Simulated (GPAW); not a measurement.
The system is BN.

```
CELL_PARAMETERS angstrom
2.55394 0.00000 0.00000
-1.27697 2.21178 0.00000
0.00000 0.00000 4.22685
ATOMIC_POSITIONS crystal
N 0.33333 0.66667 0.12528
N 0.66667 0.33333 0.62528
B 0.33333 0.66667 0.49972
B 0.66667 0.33333 0.99972
```

Measurements of this composition are mostly on another form, of space group No. 194.

* Program: GPAW 26.7.0
* Task: relaxation of cell and atoms
* Functional: SCAN
* Potentials or basis: GPAW PAW data sets (gpaw-data 1.2.1)
* Cutoff: 800 eV
* Basis: pw
* k mesh: 8 × 8 × 5
* Occupations: fermi-dirac, width 0.05 eV
* Spin: no spin polarisation

At the start: pressure -7.7 GPa; volume 5.97 Å³/atom.

How do energy, volume and symmetry change on relaxing?

Over 9 steps the energy falls by 2.8 meV/atom and the volume is 5.85 Å³/atom (-1.9 %); space group P6_3mc (No. 186, to 0.05 Å).

The path:
```tsv
step	energy change (eV)	largest force (eV/Å)	pressure (GPa)	volume (Å³)
1	0.0000	0.0517	-7.72	23.88
2	-0.0028	0.0395	-6.57	23.80
3	-0.0084	0.0676	0.29	23.39
4	-0.0086	0.0519	0.24	23.39
5	-0.0093	0.1290	0.12	23.39
6	-0.0099	0.1669	0.04	23.40
7	-0.0107	0.1294	-0.08	23.41
8	-0.0114	0.0190	-0.14	23.42
9	-0.0114	0.0011	0.00	23.41
```

Final structure:
```cif
data_structure
_symmetry_space_group_name_H-M 'P 1'
_symmetry_Int_Tables_number 1
_cell_length_a 2.5374
_cell_length_b 2.5374
_cell_length_c 4.1993
_cell_angle_alpha 90.000
_cell_angle_beta 90.000
_cell_angle_gamma 120.000
_cell_volume 23.41
loop_
_atom_site_label
_atom_site_type_symbol
_atom_site_fract_x
_atom_site_fract_y
_atom_site_fract_z
_atom_site_occupancy
N1 N 0.33333 0.66667 0.11898 1
N2 N 0.66667 0.33333 0.61899 1
B1 B 0.33333 0.66667 0.49338 1
B2 B 0.66667 0.33333 0.99338 1
```

Caveat: the real-space grid changes only in steps as the cell moves; the PAW data sets were made with another functional, which shifts forces and pressure a little.

The SCAN cell relaxation behind this (4 atoms in its input) took 13 min on one thread of Arm Neoverse V1. The host was shared with other jobs, which can slow a run.
